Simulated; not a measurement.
What does this script print? It uses the Python package of the program (0.2.0).

Script `run_convert.py`:
```python
"""Chain to YAML and back, for K2CeAgI6."""

from pathlib import Path

import dft as az
from pymatgen.core import Lattice, Structure
from pymatgen.io.ase import AseAtomsAdaptor

KGRID = (4, 4, 4)


def main() -> None:
    pmg_structure = Structure(
        Lattice([[0.0, 6.139273, 6.139273], [6.139273, 0.0, 6.139273], [6.139273, 6.139273, 0.0]]),
        ["K", "K", "Ce", "Ag", "I", "I", "I", "I", "I", "I"],
        [
            [0.75, 0.75, 0.75],
            [0.25, 0.25, 0.25],
            [0.5, 0.5, 0.5],
            [0.0, 0.0, 0.0],
            [0.753784, 0.246216, 0.246216],
            [0.246216, 0.246216, 0.753784],
            [0.246216, 0.753784, 0.753784],
            [0.246216, 0.753784, 0.246216],
            [0.753784, 0.246216, 0.753784],
            [0.753784, 0.753784, 0.246216],
        ],
    )
    structure = az.Crystal.from_ase(AseAtomsAdaptor.get_atoms(pmg_structure)).moments(Ce=1)

    calc = (
        structure.calculation()
        .functional(az.Functional.PBESOL)
        .pseudopotentials("paw")
        .kpoints(*KGRID)  # sampling of the Brillouin zone
        .occupations(az.OccupationsMethod.METHFESSEL_PAXTON)
        .spin(az.SpinTreatment.COLLINEAR)
        .hubbard("Ce", "f", u=2.9, j=0.9)  # penalises fractional filling of this shell
        .elastic("clamped_ion")
    )
    Path("written.yaml").write_text(calc.to_yaml())
    back = az.Calculation.from_yaml("written.yaml")
    print(back.to_python())
    print("same input:", back.to_yaml() == calc.to_yaml())


if __name__ == "__main__":
    main()
```

```console
$ python run_convert.py
(
    az.Lattice.of(((0.0, 6.139273, 6.139273), (6.139273, 0.0, 6.139273), (6.139273, 6.139273, 0.0)))
    .atom("K", (0.75, 0.75, 0.75))
    .atom("K", (0.25, 0.25, 0.25))
    .atom("Ce", (0.5, 0.5, 0.5))
    .atom("Ag", (0.0, 0.0, 0.0))
    .atom("I", (0.753784, 0.246216, 0.246216))
    .atom("I", (0.246216, 0.246216, 0.753784))
    .atom("I", (0.24621599999999996, 0.753784, 0.753784))
    .atom("I", (0.246216, 0.753784, 0.246216))
    .atom("I", (0.753784, 0.24621599999999996, 0.753784))
    .atom("I", (0.753784, 0.753784, 0.24621599999999996))
    .moments({"Ce": 1.0})
    .calculation()
    .kpoints(4, 4, 4)
    .functional("pbesol")
    .pseudopotentials(kind="paw")
    .hubbard("Ce", "f", u=2.9, j=0.9)
    .spin("collinear")
    .occupations(method="methfessel_paxton")
    .elastic(mode="clamped_ion")
)

same input: True
```

It writes `written.yaml`:
```yaml
crystal:
  lattice:
    - [0.0, 6.139273, 6.139273]
    - [6.139273, 0.0, 6.139273]
    - [6.139273, 6.139273, 0.0]
  atoms:
    - { symbol: K, position: [0.75, 0.75, 0.75] }
    - { symbol: K, position: [0.25, 0.25, 0.25] }
    - { symbol: Ce, position: [0.5, 0.5, 0.5] }
    - { symbol: Ag, position: [0.0, 0.0, 0.0] }
    - { symbol: I, position: [0.753784, 0.246216, 0.246216] }
    - { symbol: I, position: [0.246216, 0.246216, 0.753784] }
    - { symbol: I, position: [0.24621599999999996, 0.753784, 0.753784] }
    - { symbol: I, position: [0.246216, 0.753784, 0.246216] }
    - { symbol: I, position: [0.753784, 0.24621599999999996, 0.753784] }
    - { symbol: I, position: [0.753784, 0.753784, 0.24621599999999996] }
kpoints:
  mp_grid:
    grid: [4, 4, 4]
hamiltonian:
  xc: pbesol
  pseudopotentials:
    kind: paw
  hubbard:
    - { species: Ce, l: f, u: 2.9, j: 0.9 }
magnetization:
  spin_polarized: true
  per_species:
    Ce: 1.0
scf:
  occupations:
    method: methfessel_paxton
elastic:
  mode: clamped_ion
```

The input is only written out: it wasn't run, and its settings aren't tested. The structure comes from a database and needn't be a stable phase.

Run time: the run behind this (10 atoms in its input) needed 0.9 s on one thread of Arm Neoverse V1. The host was shared, and the program was a development build.
